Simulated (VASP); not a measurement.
# KMnF3 (Pm-3m) in VASP: a series of runs, part 2 of 2

VASP 6.6.1. Earlier steps stand in the parts before.

### 4 Single point, PBEsol+U, collinear spin, ferromagnetic start

INCAR

```
SYSTEM = KMnF3
  ALGO = Normal
  EDIFF = 1E-7
  ENCUT = 520
  GGA = PS
  ISIF = 2
  ISMEAR = 0
  ISPIN = 2
  LASPH = .TRUE.
  LCHARG = .TRUE.
  LDAU = .TRUE.
  LDAUJ = 0 0 0
  LDAUL = -1 2 -1
  LDAUPRINT = 1
  LDAUTYPE = 2
  LDAUU = 0 2 0
  LELF = .TRUE.
  LMAXMIX = 4
  LORBIT = 11
  LREAL = .FALSE.
  LVHAR = .TRUE.
  LWAVE = .FALSE.
  MAGMOM = 0 4 0 0 0
  NBANDS = 34
  NELM = 120
  PREC = Accurate
  SIGMA = 0.05
```

KPOINTS

```
k-points
0
G
  5 5 5
  0 0 0
```

POSCAR

```
KMnF3
1.0
    4.1868998500      0.0000000000      0.0000000000
    0.0000000000      4.1868998500      0.0000000000
    0.0000000000      0.0000000000      4.1868998500
K Mn F
1 1 3
Direct
    0.5000000000      0.5000000000      0.5000000000
    0.0000000000      0.0000000000      0.0000000000
    0.5000000000      0.0000000000      0.0000000000
    0.0000000000      0.5000000000      0.0000000000
    0.0000000000      0.0000000000      0.5000000000
```

Potentials or basis: VASP PAW PBE potentials, release 64 (K_sv, Mn_pv, F).

Run with:

```console
$ cat potpaw_PBE.64/K_sv/POTCAR potpaw_PBE.64/Mn_pv/POTCAR potpaw_PBE.64/F/POTCAR > POTCAR
$ mpirun -np 1 vasp_std > vasp.out
```

OUTCAR:

```text
SYSTEM = KMnF3
   EDIFF = 1E-7
   ENCUT = 520
   GGA = PS
   ISIF = 2
   ISMEAR = 0
   ISPIN = 2
   LASPH = .TRUE.
   LORBIT = 11
   LREAL = .FALSE.
   NELM = 120
   PREC = Accurate

 ion  position               nearest neighbor table
   1  0.500  0.500  0.500-
   2  0.000  0.000  0.000-   3 2.09   4 2.09   5 2.09   5 2.09   4 2.09   3 2.09
   3  0.500  0.000  0.000-   2 2.09   2 2.09
   4  0.000  0.500  0.000-   2 2.09   2 2.09
   5  0.000  0.000  0.500-   2 2.09   2 2.09

  LATTYP: Found a simple cubic cell.
 ALAT       =     4.1868998500

  Lattice vectors:

[... 972 lines left out ...]
     0.000000000  0.000000000  4.186899850     0.000000000  0.000000000  0.238840201

 POSITION                                       TOTAL-FORCE (eV/Angst)
 -----------------------------------------------------------------------------------
      2.09345      2.09345      2.09345         0.000000      0.000000      0.000000
      0.00000      0.00000      0.00000         0.000000      0.000000      0.000000
      2.09345      0.00000      0.00000         0.000000      0.000000      0.000000
      0.00000      2.09345      0.00000         0.000000      0.000000      0.000000
      0.00000      0.00000      2.09345         0.000000      0.000000      0.000000
 -----------------------------------------------------------------------------------
    total drift:                                0.000000      0.000000     -0.000000

  FREE ENERGIE OF THE ION-ELECTRON SYSTEM (eV)
  ---------------------------------------------------
  free  energy   TOTEN  =       -28.8153675469 eV

  energy  without entropy=      -28.8153675469  energy(sigma->0) =      -28.81536755

 total charge

# of ion       s       p       d       tot
------------------------------------------
    1        1.951   5.569   0.019   7.539
    2        0.180   6.170   4.971  11.322
    3        1.730   4.354   0.000   6.084
    4        1.730   4.354   0.000   6.084
    5        1.730   4.354   0.000   6.084
--------------------------------------------------
tot          7.323  24.801   4.990  37.113

 magnetization (x)

# of ion       s       p       d       tot
------------------------------------------
    1       -0.000   0.000   0.000   0.000
    2        0.026   0.026   4.570   4.622
    3        0.006   0.048   0.000   0.054
    4        0.006   0.048   0.000   0.054
    5        0.006   0.048   0.000   0.054
--------------------------------------------------
tot          0.043   0.171   4.570   4.784
```

Wall time 29 s (1 thread of AMD EPYC 9R45 (Zen 5), shared host); peak memory 0.18 GiB.

Results:

| Property | Result |
| --- | --- |
| Free energy | -28.8154 eV |
| Pressure | 0.1 GPa |
| Band gap on the k mesh | 1.98 eV, indirect (least direct gap 3.64 eV) |
| Net moment | 5.00 μB per cell |
| Site moments | K +0.00; Mn +4.62; F +0.05 μB |
| Valence electrons inside the program's atomic spheres | K 7.54; Mn 11.32; F 6.08 |

Levels at points of the mesh, in eV from the valence-band top:
Spin up:
```
           k point  band 22  band 23  band 24  band 25  band 26  band 27
(0.00, 0.00, 0.00)    -2.74    -2.17    -2.17     1.98     5.90     5.90
```
Spin down:
| k point | band 16 | band 17 | band 18 | band 19 | band 20 | band 21 | band 22 | band 23 |
| --- | --- | --- | --- | --- | --- | --- | --- | --- |
| (0.00, 0.00, 0.00) | -4.40 | -4.22 | -4.22 | -4.22 | 2.56 | 3.15 | 3.15 | 3.15 |

Eigenvalues of the final occupation matrices:
| site | spin | trace | eigenvalues |
| --- | --- | --- | --- |
| site 2 d | 1 | 4.79 | 0.94 0.94 0.94 0.98 0.98 |
| site 2 d | 2 | 0.21 | 0.02 0.02 0.02 0.07 0.07 |

Caveat: the PAW data sets were made with another functional, which shifts forces and pressure a little; an odd mesh through Γ misses points on the zone boundary, where band edges often lie; a cell with one magnetic atom can't hold antiferromagnetic order, which such compounds often take.

### 5 Single point, PBEsol+U, collinear spin, random start

INCAR

```
SYSTEM = KMnF3
  PREC = Accurate
  ENCUT = 520
  EDIFF = 1E-7
  ISMEAR = 0
  SIGMA = 0.05
  LREAL = .FALSE.
  LASPH = .TRUE.
  NELM = 100
  ALGO = Fast
  ISIF = 2
  LWAVE = .FALSE.
  LCHARG = .TRUE.
  ISPIN = 2
  MAGMOM = 0 3.14 0 0 0
  LORBIT = 11
  LMAXMIX = 4
  LDAU = .TRUE.
  LDAUTYPE = 2
  LDAUL = -1 2 -1
  LDAUU = 0 2 0
  LDAUJ = 0 0 0
  LDAUPRINT = 1
  GGA = PS
  LELF = .TRUE.
  LVHAR = .TRUE.
  NBANDS = 34
```

KPOINTS

```
Automatic mesh
0
G
  5 5 5
  0 0 0
```

POSCAR is that of step 4.

Run with:

```console
$ cat potpaw_PBE.64/K_sv/POTCAR potpaw_PBE.64/Mn_pv/POTCAR potpaw_PBE.64/F/POTCAR > POTCAR
$ mpirun -np 1 vasp_std > vasp.out
```

Run time: 44 s. Hardware: 1 thread of AMD EPYC 9R45 (Zen 5), shared host; peak memory 0.19 GiB.

It converged, with:

- Free energy: -28.8154 eV
- Pressure: 0.1 GPa
- Band gap on the k mesh: 1.98 eV, indirect (least direct gap 3.64 eV)
- Net moment: 5.00 μB per cell
- Site moments: K +0.00; Mn +4.62; F +0.05 μB
- Valence electrons inside the program's atomic spheres: K 7.54; Mn 11.32; F 6.08

Levels at points of the mesh, in eV from the valence-band top:
Spin up:
| k point | band 22 | band 23 | band 24 | band 25 | band 26 | band 27 |
| --- | --- | --- | --- | --- | --- | --- |
| (0.00, 0.00, 0.00) | -2.74 | -2.17 | -2.17 | 1.98 | 5.90 | 5.90 |
Spin down:
| k point | band 15 | band 16 | band 17 | band 18 | band 19 | band 20 | band 21 | band 22 | band 23 | band 24 |
| --- | --- | --- | --- | --- | --- | --- | --- | --- | --- | --- |
| (0.00, 0.00, 0.00) | -4.40 | -4.40 | -4.22 | -4.22 | -4.22 | 2.56 | 3.15 | 3.15 | 3.15 | 3.96 |

Eigenvalues of the final occupation matrices:
```tsv
site	spin	trace	eigenvalues
site 2 d	1	4.79	0.94 0.94 0.94 0.98 0.98
site 2 d	2	0.21	0.02 0.02 0.02 0.07 0.07
```

Caveat: the PAW data sets were made with another functional, which shifts forces and pressure a little; an odd mesh through Γ misses points on the zone boundary, where band edges often lie; a cell with one magnetic atom can't hold antiferromagnetic order, which such compounds often take.

### 6 Single point, PBEsol+U, collinear spin, ferromagnetic start

INCAR

```
SYSTEM = KMnF3
PREC = Accurate
ENCUT = 520
EDIFF = 1E-6
ISMEAR = 0
SIGMA = 0.05
LREAL = .False.
LASPH = .True.
NELM = 120
ALGO = Normal
ISIF = 2
LWAVE = .False.
LCHARG = .False.
ISPIN = 2
MAGMOM = 0 4 0 0 0
LORBIT = 11
NUPDOWN = 1
LMAXMIX = 4
LDAU = .True.
LDAUTYPE = 2
LDAUL = -1 2 -1
LDAUU = 0 2 0
LDAUJ = 0 0 0
LDAUPRINT = 1
GGA = PS
```

KPOINTS

```
Automatic mesh
0
Gamma
  5 5 5
  0 0 0
```

POSCAR is that of step 5.

Potentials or basis: VASP PAW PBE potentials, release 64 (K_sv, Mn_pv, F).

Run with:

```console
$ cat potpaw_PBE.64/K_sv/POTCAR potpaw_PBE.64/Mn_pv/POTCAR potpaw_PBE.64/F/POTCAR > POTCAR
$ mpirun -np 1 vasp_std > vasp.out
```

It took 24 s on 1 thread of AMD EPYC 9R45 (Zen 5), shared host; peak memory 0.18 GiB.

The run converged. Its results:

| Property | Result |
| --- | --- |
| Free energy | -25.6855 eV |
| Pressure | -0.5 GPa |
| Net moment | 1.00 μB per cell |
| Site moments | K -0.00; Mn +0.95; F -0.03 μB |
| Valence electrons inside the program's atomic spheres | K 7.54; Mn 11.34; F 6.08 |

Eigenvalues of the final occupation matrices:
```tsv
site	spin	trace	eigenvalues
site 2 d	1	2.99	0.09 0.09 0.93 0.93 0.93
site 2 d	2	2.03	0.03 0.03 0.03 0.98 0.98
```

Caveat: the moment is held away from its start; the PAW data sets were made with another functional, which shifts forces and pressure a little; the total moment is fixed, so each spin has its own Fermi level; a cell with one magnetic atom can't hold antiferromagnetic order, which such compounds often take.

### 7 Summary

| spin | fixed moment (μB) | gap on the mesh (eV) | pressure (GPa) | moment (μB) |
| --- | --- | --- | --- | --- |
| collinear, ferromagnetic start | - | 1.98 | 0.1 | 5.00 |
| collinear, random start | - | 1.98 | 0.1 | 5.00 |
| collinear, ferromagnetic start | 1 | - | -0.5 | 1.00 |

Alike in all rows: task single point; level PBEsol+U; potentials or basis VASP PAW PBE potentials, release 64 (K_sv, Mn_pv, F); Mn d U = 2 eV; cell as given; k mesh 5 × 5 × 5; cutoff (eV) 520; smearing gaussian 0.05 eV.

Caveats: the PAW data sets were made with another functional, which shifts forces and pressure a little; a cell with one magnetic atom can't hold antiferromagnetic order, which such compounds often take; an odd mesh through Γ misses points on the zone boundary, where band edges often lie (some runs); the moment is held away from its start (some runs); the total moment is fixed, so each spin has its own Fermi level (some runs).

Total energies depend on the potentials used, so only differences within one code and one set of settings carry meaning.
